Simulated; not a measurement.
Predict the output of the script below (unnamed code's Python interface).

The script, `natis2.py`:
```python
'''Ground state of NaTiS2 at the given structure.'''

from pathlib import Path
import sys

import dft as az
import numpy as np


def main() -> None:
    lattice = az.Lattice.of(
        (1.7345, 1.0014, 6.86),
        (-1.7345, 1.0014, 6.86),
        (0.0, -2.0028, 6.86),
    )
    sites = [
        ('Na', (0.5, 0.5, 0.5)),
        ('Ti', (0.0, 0.0, 0.0)),
        ('S', (0.274, 0.274, 0.274)),
        ('S', (0.726, 0.726, 0.726)),
    ]
    cell = az.Crystal(lattice=lattice)
    for symbol, position in sites:
        cell = cell.atom(symbol, position)

    # settings of the run
    base = (
        cell.calculation()
        .functional(az.Functional.PBE)
        .basis(10 * az.Ha)
        .kpoints(length=22)
        .occupations('Fermi-Dirac')
        .scf(extra_bands=2)
        .density()
        .potential()
        .electron_localization_function()
        .output_files(volumetric_format='npy')
        .band_table()
    )
    try:
        out = base.run()
    except az.NonConvergedError as error:
        sys.exit(f'no convergence: {error}')
    except az.RefusalError as error:
        sys.exit(f'input refused: {error}')
    data = out.report

    print('%-22s %14.5f eV' % ('F = E - TS', data['free_energy_ev']))
    print('%-22s %14.5f eV' % ('E', data['internal_energy_ev']))
    print('%-22s %14.5f eV' % ('Harris-Foulkes', data['harris_foulkes_ev']))
    print('%-22s %14.5f eV' % ('Fermi level', data['fermi_energy_ev']))

    folder = Path(out.write_results('fields'))
    for name in sorted(p.name for p in folder.glob('*.npy')):
        field = np.load(folder / name)
        print(f'{name:16s} {str(field.shape):16s} min {field.min():10.4f}  mean {field.mean():10.4f}  max {field.max():10.4f}')

    gap = None if 'band_edges_ev' not in data else data['band_edges_ev'][1] - data['band_edges_ev'][0]
    print('gap on the k mesh:', 'none reported' if gap is None else f'{gap:.3f} eV')

    print('energy terms (eV)')
    for term, value in data['components'].items():
        if abs(value) > 1e-9:
            print(f'  {term:26s} {value:16.5f}')


if __name__ == '__main__':
    main()
```

Running `python natis2.py` prints:
```text
DeckWarning: 8 symmetry operations that the atoms keep within the bar at which the run's group was sought (crystal.symmetry.tolerance 1.0e-5, or twice it) were not taken beside the 4 unitary ones [...]
DeckWarning: basis.ecutwfc = 272.11386245988 eV is below the records' recommended 420 eV, and the density's cutoff is lower with it unless basis.ecutrho_ratio is high enough to keep the records' density cutoff: compare with a run at a higher cutoff
F = E - TS                -5794.29256 eV
E                         -5794.20173 eV
Harris-Foulkes            -5794.29256 eV
Fermi level                   9.13575 eV
elf.npy          (20, 40, 20)     min     0.0040  mean     0.3454  max     0.9048
rho.npy          (20, 40, 20)     min     0.0165  mean     0.4616  max    20.5798
v_es.npy         (20, 40, 20)     min   -87.1176  mean     3.8365  max    11.9619
v_tot.npy        (20, 40, 20)     min  -109.6169  mean    -5.8665  max     6.4551
gap on the k mesh: none reported
energy terms (eV)
  e_band                           -384.33984
  e_kinetic                         620.96608
  e_local                         -2704.90848
  e_nonlocal                        178.40258
  e_hartree                        1049.85921
  e_xc                             -336.25055
  e_vxc                            -354.40627
  e_paw                           -2512.73095
  e_vpaw                           -224.10800
  e_augmentation_tail                 0.00017
  e_ewald                         -2089.53981
  e_smearing                         -0.09083
```
(Warnings from the package without file and line, shortened.)

Notes:
- The settings weren't tested for convergence.
- The cutoff lies under the one recommended for these potentials.
- Spin is left out of this run.
- The energy terms are those on the plane-wave grid, with the one-centre PAW part apart; e_band, e_vxc and e_vpaw aren't summands of the total.
- For a metal this k-point mesh is coarse: on a finer one energies can move by several to tens of meV an atom and pressures by half a GPa or more, differences at one mesh by less.
- An absolute Fermi energy rests on an arbitrary zero of the periodic potential and has no direct meaning.
- The fields are valence quantities on the plane-wave grid; their values near the nuclei depend on the potentials.
- The starting cell is as deposited in a crystallographic database; the results hold for this polymorph, which needn't be the stable one.
- Levels are Kohn-Sham eigenvalues on this mesh.

(Lines on the test bed's own set-up are left out of the output.)

Time and hardware: of two timed runs behind this (inputs of 4 atoms), the shorter took 4.7 s of wall time and the longer 5.3 s, on one thread (processor not recorded). The program was a development build.
